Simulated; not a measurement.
## One structure, 3 elements: Al2Fe, Al2Ru, Al2Os

Plane-wave DFT with scalar-relativistic PAW potentials, cutoff 420 eV, Γ-centred meshes chosen by cell and gap, Gaussian smearing with energies taken to zero width. Every cell was relaxed (cell and atoms) in a run of its own, within the symmetry of its start. Functional: PBEsol.

All members share space group I4/mmm and the same sites; only the element on one set of sites changes (Fe, Ru, Os). Members needn't be the stable form of their composition. Energies over the elements, where given, are against the elements' standard states in the same functional (H₂, N₂, O₂ and halogens uncorrected, Hg as a solid). The first member:

Space group I4/mmm (No. 139). a = 2.973 Å, b = 2.973 Å, c = 8.463 Å, α = 90.00°, β = 90.00°, γ = 90.00°
```csv
atom,site,symmetry,x,y,z
Al,4e,4mm,0.5000,0.5000,0.1527
Fe,2a,4/mmm,0.0000,0.0000,0.0000
```

Question: How do size, gap and binding change down the group?

Answer:
```csv
compound,V (Å³/atom),a (Å),c (Å),gap on mesh (eV),energy over elements (eV/atom)
Al2Fe,12.46,2.973,8.463,0.00,-0.376
Al2Ru,13.68,3.121,8.423,0.00,-0.656
Al2Os,13.77,3.155,8.297,0.33,-0.529
```

Over the series the volume grows at each step down the group; a gap opens only for Os (gaps under about 0.1 eV aren't resolved); binding against the elements is strongest for Ru. Os is hardly larger than Ru here (13.77 against 13.68 Å³/atom), as one expects from the lanthanide contraction and relativistic shrinking of 6s.

Spin-orbit coupling is left out, which matters for the bands of heavy elements. Spin polarisation was left out, and a magnetic state may lie lower.

Run times: 7 timed runs behind this needed 0.42 to 73 s of wall time each (median 4.1 s), on 1 to 4 threads of AMD EPYC 7R43 (Zen 3) or Arm Neoverse V2 (where recorded). Launch command of the longest: `dft run input.yaml --threads 1 --pin off --max-ram 3072MiB --backend cpu --events-out ev --progress --plain --runs-dir out`. Some hosts were shared, so the times are rough. The program was a development build.
